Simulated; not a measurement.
Ti2Te2P:

```
CELL_PARAMETERS angstrom
1.82518 1.05377 9.94446
-1.82518 1.05377 9.94446
0.00000 -2.10754 9.94446
ATOMIC_POSITIONS crystal
Te 0.77175 0.77175 0.77175
Te 0.22825 0.22825 0.22825
Ti 0.37784 0.37784 0.37784
Ti 0.62216 0.62216 0.62216
P 0.00000 0.00000 0.00000
```

The cell is a database's computed one.

| Quantity | Value |
| --- | --- |
| Program | unnamed code |
| Task | single point |
| Functional | PBE |
| Potentials or basis | built-in PAW |
| Cutoff | 420 eV (not typed: the program's choice for these potentials) |
| k mesh | 8 × 8 × 8 |
| Occupations | fermi-dirac, width 0.05 eV |
| Spin | no spin polarisation |

On this cell: pressure 0.3 GPa; largest force 0.234 eV/Å; band gap on the k mesh none (metal or under the smearing width).

The same run follows on a disturbed copy (atoms moved at random, drawn with an rms of 0.05 Å):

```
Te Ti P
1.0
     1.82518    1.05377    9.94446
    -1.82518    1.05377    9.94446
     0.00000   -2.10754    9.94446
Te Ti P
2 2 1
Direct
  0.77305 0.77918 0.76186
  0.22373 0.21610 0.24097
  0.37431 0.38307 0.37977
  0.63169 0.63115 0.60016
  0.99234 0.01245 0.99999
```

Question: What does the disturbed cell give?

Answer: The energy (extrapolated to zero smearing) moves by +15.8 meV/atom; pressure 0.3 GPa; largest force 0.872 eV/Å; band gap on the k mesh none (metal or under the smearing width).

Forces in eV/Å, atoms in the order of the input:
```
Te  -0.029 -0.119  0.588
Te  -0.069  0.352 -0.075
Ti  -0.099  0.094 -0.601
Ti  -0.095 -0.568  0.654
P    0.292  0.241 -0.565
```

Stress tensor (GPa, compression positive):
```
 0.35  0.00  0.18
 0.00 -0.20 -0.75
 0.18 -0.75  0.62
```

Of two timed runs behind this (PBE single point; inputs of 5 atoms), the shorter took 5.3 s of wall time and the longer 35 s, on 2 threads of AMD EPYC 7B13 (Zen 3). Launch command: `dft run input.yaml --threads 2 --pin off --max-ram 5120MiB --backend cpu --events-out ev --progress --plain --runs-dir out`. The hosts were shared with other jobs. The program was a development build.
